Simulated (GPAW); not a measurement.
**ScS: relaxation of cell and atoms with LDA**

ScS:

```xyz
2
Lattice="0.0000 2.5830 2.5830 2.5830 0.0000 2.5830 2.5830 2.5830 0.0000" Properties=species:S:1:pos:R:3 pbc="T T T"
Sc    2.5830    2.5830    2.5830
S     0.0000    0.0000    0.0000
```

```
Program             : GPAW 26.7.0
Task                : relaxation of cell and atoms
Functional          : LDA
Potentials or basis : the program's PAW data sets (release 1.2.1) made for this functional
Cutoff              : 600 eV
Basis               : pw
k mesh              : 9 × 9 × 9
Occupations         : fermi-dirac, width 0.05 eV
Spin                : no spin polarisation
Maxiter             : 150
Optimizer           : LBFGS
Fmax                : 0.02 eV/Å
Max steps           : 40
Convergence         : density=1e-05 forces=0.0001
```

```
Relaxed volume                         : 16.51 Å³/atom
Relaxed cell                           : a = 3.601 Å, b = 3.601 Å, c = 3.601 Å, α = 60.00°, β = 60.00°, γ = 60.00°
Space group after relaxing (to 0.05 Å) : Fm-3m (No. 225)
Energy gained by relaxing              : 9.9 meV/atom
Ionic steps                            : 3
Pressure after relaxing                : 0.2 GPa
Band gap on the k mesh                 : none (metal or under the smearing width)
```

Step by step:
```
step  energy change (eV)  largest force (eV/Å)  pressure (GPa)  volume (Å³)
   1              0.0000                0.0000           -4.48        34.47
   2             -0.0086                0.0000           -3.43        34.11
   3             -0.0197                0.0000            0.18        33.03
```

Final structure:
```xyz
2
Lattice="0.0000 2.5465 2.5465 2.5465 0.0000 2.5465 2.5465 2.5465 0.0000" Properties=species:S:1:pos:R:3 pbc="T T T"
Sc    2.5465    2.5465    2.5465
S     0.0000    0.0000    0.0000
```

Levels at points of the mesh, in eV from the Fermi level:
```tsv
k point	band 7	band 8	band 9	band 10	band 11	band 12
(0.00, 0.00, 0.00)	-2.83	-2.83	-0.36	-0.36	-0.36	0.19
```

Wall time 48 s on 1 thread of Arm Neoverse V1, with other jobs on the host, peak memory 0.19 GiB.

Caveat: the real-space grid changes only in steps as the cell moves. LDA usually gives volumes a few per cent too small.
